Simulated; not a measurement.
The system is ZrO2.

```xyz
6
Lattice="3.5961 0.0000 0.0000 0.0000 3.5961 0.0000 0.0000 0.0000 5.1770" Properties=species:S:1:pos:R:3 pbc="T T T"
Zr    1.7980    1.7980    2.5885
Zr    0.0000    0.0000    0.0000
O     1.7980    0.0000    4.1261
O     1.7980    0.0000    1.5376
O     0.0000    1.7980    3.6394
O     0.0000    1.7980    1.0509
```

- Program: an electronic-structure code
- Task: relaxation of cell and atoms
- Functional: BLYP
- Dispersion: D4
- Potentials or basis: built-in PAW
- Cutoff: 420 eV (not typed: the program's choice for these potentials)
- k mesh: 7 × 7 × 5
- Occupations: fermi-dirac, width 0.05 eV
- Spin: no spin polarisation

At the start: volume 11.16 Å³/atom.

How do energy, volume and symmetry change on relaxing?

It ends after 9 steps and the volume is 11.55 Å³/atom (+3.5 %); space group P4_2/nmc (No. 137, to 0.05 Å).

The path:
```csv
step,energy change (eV),largest force (eV/Å),volume (Å³)
1,0.0000,0.0539,66.95
2,-0.0181,0.1629,68.91
3,-0.0217,0.0961,68.93
4,-0.0269,0.0656,68.87
5,-0.0295,0.0071,69.07
6,-0.0292,0.0000,69.14
7,-0.0446,0.0011,69.14
8,-0.0439,0.0004,69.30
9,-0.0448,0.0006,69.30
```

Final structure:
```cif
data_structure
_symmetry_space_group_name_H-M 'P 1'
_symmetry_Int_Tables_number 1
_cell_length_a 3.6208
_cell_length_b 3.6208
_cell_length_c 5.2862
_cell_angle_alpha 90.000
_cell_angle_beta 90.000
_cell_angle_gamma 90.000
_cell_volume 69.30
loop_
_atom_site_label
_atom_site_type_symbol
_atom_site_fract_x
_atom_site_fract_y
_atom_site_fract_z
_atom_site_occupancy
Zr1 Zr 0.50000 0.50000 0.50000 1
Zr2 Zr 0.00000 0.00000 0.00000 1
O1 O 0.50000 0.00000 0.80790 1
O2 O 0.50000 0.00000 0.30790 1
O3 O 0.00000 0.50000 0.69210 1
O4 O 0.00000 0.50000 0.19210 1
```

Caveat: the plane-wave basis is chosen anew once the cell has moved, so the energies of steps on either side of that aren't comparable; the pressure holds a Pulay correction of +0.9 GPa for the finite cutoff; the PAW data sets come from PBE, with cores solved anew for the run's functional, which leaves a small shift of forces and pressure.

The BLYP+D4 cell relaxation behind this (6 atoms in its input) needed 9.1 s of wall time on 2 threads of Intel Xeon 6975P-C (Granite Rapids), with a peak memory of 0.46 GiB. Command: `dft run input.yaml --threads 2 --pin off --max-ram 5632MiB --backend cpu --events-out ev --progress --plain --runs-dir out`. The host was shared, and the program was a development build.
